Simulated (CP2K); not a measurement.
## Fe under changes of volume

One of the cells (12.019 Å³/atom); the others are scaled copies at fixed shape and fractional positions:

```xyz
1
Lattice="2.4993 0.0000 0.0000 -0.8331 2.3564 0.0000 -0.8331 -1.1782 2.0407" Properties=species:S:1:pos:R:3 pbc="T T T"
Fe    0.0000    0.0000    0.0000
```

| Item | Value |
| --- | --- |
| Program | CP2K 2026.2 |
| Functional | LDA |
| Potentials or basis | GTH_POTENTIALS Fe GTH-PADE-q16; TZVP-MOLOPT-PBE-GTH basis |
| Density cutoff | 6803 eV |
| k mesh | 13 × 13 × 13 |
| Occupations | fermi-dirac, width 0.0259 eV |
| Spin | collinear spin, ferromagnetic start |
| Starting moments | [3.0] μB |

```tsv
volume (Å³/atom)	energy over the lowest point (meV/atom)	pressure (GPa)	moment (μB per cell)
11.538	0.00	-15.4	2.35
11.778	25.34	-17.9	2.41
12.019	52.64	-18.8	2.52
12.259	?	?	?
12.499	113.62	-22.1	2.63
```

Task: What does the run at 12.259 Å³/atom give?

Result: Energy over the lowest point 81.98 meV/atom; pressure -20.3 GPa; moment 2.58 μB per cell.

Worked out: A Birch-Murnaghan fit of order 2 (a polynomial in V^(-2/3)) to the other rows has no minimum within the range. It gives 82.27 meV/atom at 12.259 Å³/atom, against the run's 81.98, and -dE/dV = -20.3 GPa, against -20.3. A parabola through the other rows of the moment, of slope 0.263 μB per Å³/atom there, gives 2.57 μB, against the run's 2.58.

Energies are extrapolated to zero smearing.

Caveats: the basis of atomic orbitals isn't converged, which shifts pressures, moduli and gaps.

Run times: 5 timed runs behind this (LDA single point) took 7.6 to 16 min of wall time each (median 9.5 min), on one thread of Intel Xeon Platinum 8259CL (Skylake/Cascade Lake). Launch command: `OMP_NUM_THREADS=1 cp2k.psmp -i fe_eos.inp -o fe_eos.out`. The hosts were shared with other jobs.
